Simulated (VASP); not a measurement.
# MnO: G0W0

MnO, P6_3mc (no. 186), 4 atoms in the cell. HSE06, GW; PAW potentials Mn_GW, O_GW (PBE set).

GW scheme: G0W0; Iterations: 1; Orbital cutoff (eV): 500; Response cutoff (eV): 130; Empty bands, in units of the plane waves under the response cutoff: 0.8; Frequency points: 48.

## Input

INCAR.step1:
```
SYSTEM = MnO
ALGO = Normal
EDIFF = 1E-5
ENCUT = 500
GGA = PE
ISMEAR = 0
ISPIN = 2
KPAR = 2
LASPH = .True.
LCHARG = .False.
LMAXMIX = 4
LORBIT = 11
LREAL = .False.
LWAVE = .True.
MAGMOM = 4 -4 0 0
PREC = Accurate
SIGMA = 0.05
```

INCAR.step2, as INCAR.step1 but for:
```
- ALGO = Normal
- EDIFF = 1E-5
+ ALGO = All
+ EDIFF = 1E-8
+ HFSCREEN = 0.2
+ ISEARCH = 1
+ ISTART = 1
+ LHFCALC = .True.
+ NELM = 150
+ PRECFOCK = Fast
```

INCAR.step3, as INCAR.step2 but for:
```
- ALGO = All
- ISEARCH = 1
- NELM = 150
+ ALGO = Exact
+ LOPTICS = .True.
+ NBANDS = 152
+ NELM = 1
```

INCAR.step4, as INCAR.step3 but for:
```
- ALGO = Exact
- EDIFF = 1E-8
- LOPTICS = .True.
- LWAVE = .True.
- NELM = 1
+ ALGO = EVGW0
+ ENCUTGW = 130
+ LWAVE = .False.
+ NBANDSGW = 23
+ NELMGW = 1
+ NOMEGA = 48
```

KPOINTS:
```
k-points
0
Gamma
  3 3 2
```

POSCAR:
```
MnO
1.0
    3.3717000000      0.0000000000      0.0000000000
   -1.6858500000      2.9199778539      0.0000000000
    0.0000000000      0.0000000000      5.3855000000
Mn O
2 2
Direct
    0.6666666667      0.3333333333      0.5109600000
    0.3333333333      0.6666666667      0.0109600000
    0.6666666667      0.3333333333      0.8754700000
    0.3333333333      0.6666666667      0.3754700000
```

Commands (each step's output is kept before the next begins):
```
cat potpaw_PBE.64/Mn_GW/POTCAR potpaw_PBE.64/O_GW/POTCAR > POTCAR
cp INCAR.step1 INCAR
mpirun -np 4 vasp_std > vasp.out
cp INCAR.step2 INCAR
mpirun -np 4 vasp_std > vasp.out
cp INCAR.step3 INCAR
mpirun -np 4 vasp_std > vasp.out
cp INCAR.step4 INCAR
mpirun -np 4 vasp_std > vasp.out
```

## Result

- Quasiparticle gap on the mesh (eV): 2.25
- Gap of the starting point on the mesh (eV): 1.78
- Quasiparticle gap at the zone centre (eV): 2.29
- Starting gap at the zone centre (eV): 1.82
- Correction of the gap between the band edges on the mesh (eV): 0.47
- Shift of the valence top (eV): -0.08
- Shift of the conduction bottom (eV): 0.39

Levels near the gap, spin 1:

| k point | band | start (eV) | quasiparticle (eV) |
|---|---|---|---|
| 0 0 0 | 10 | -0.19 | -0.35 |
| 0 0 0 | 11 | 1.51 | 1.47 |
| 0 0 0 | 12 | 2.22 | 2.14 |
| 0 0 0 | 13 | 2.22 | 2.14 |
| 0 0 0 | 14 | 4.04 | 4.43 |
| 0 0 0 | 15 | 8.03 | 9.52 |
| 0 0 0 | 16 | 8.03 | 9.52 |
| 0 0 0 | 17 | 8.50 | 9.65 |
| 0 0 0.5 | 10 | -0.09 | -0.24 |
| 0 0 0.5 | 11 | 1.60 | 1.44 |
| 0 0 0.5 | 12 | 2.27 | 2.18 |
| 0 0 0.5 | 13 | 2.27 | 2.18 |
| 0 0 0.5 | 14 | 6.31 | 6.88 |
| 0 0 0.5 | 15 | 6.45 | 7.03 |
| 0 0 0.5 | 16 | 8.04 | 9.54 |
| 0 0 0.5 | 17 | 8.04 | 9.54 |

Levels near the gap, spin 2:

| k point | band | start (eV) | quasiparticle (eV) |
|---|---|---|---|
| 0 0 0 | 10 | -0.19 | -0.35 |
| 0 0 0 | 11 | 1.51 | 1.47 |
| 0 0 0 | 12 | 2.22 | 2.14 |
| 0 0 0 | 13 | 2.22 | 2.14 |
| 0 0 0 | 14 | 4.04 | 4.43 |
| 0 0 0 | 15 | 8.03 | 9.52 |
| 0 0 0 | 16 | 8.03 | 9.52 |
| 0 0 0 | 17 | 8.50 | 9.65 |
| 0 0 0.5 | 10 | -0.09 | -0.24 |
| 0 0 0.5 | 11 | 1.60 | 1.44 |
| 0 0 0.5 | 12 | 2.27 | 2.18 |
| 0 0 0.5 | 13 | 2.27 | 2.18 |
| 0 0 0.5 | 14 | 6.31 | 6.88 |
| 0 0 0.5 | 15 | 6.45 | 7.03 |
| 0 0 0.5 | 16 | 8.04 | 9.54 |
| 0 0 0.5 | 17 | 8.04 | 9.54 |

Limits: this is another structure than the stable one of the compound; the gaps are those between levels on the mesh, so a band edge that lies off it isn't seen; an odd mesh misses points such as the middles of the zone's faces, where band edges often lie; a mesh this coarse also leaves the screening, and with it the correction, short of converged.

VASP 6.6.1 took 327 s on 4 cores (AMD EPYC 9R45 (Zen 5)), a shared host.
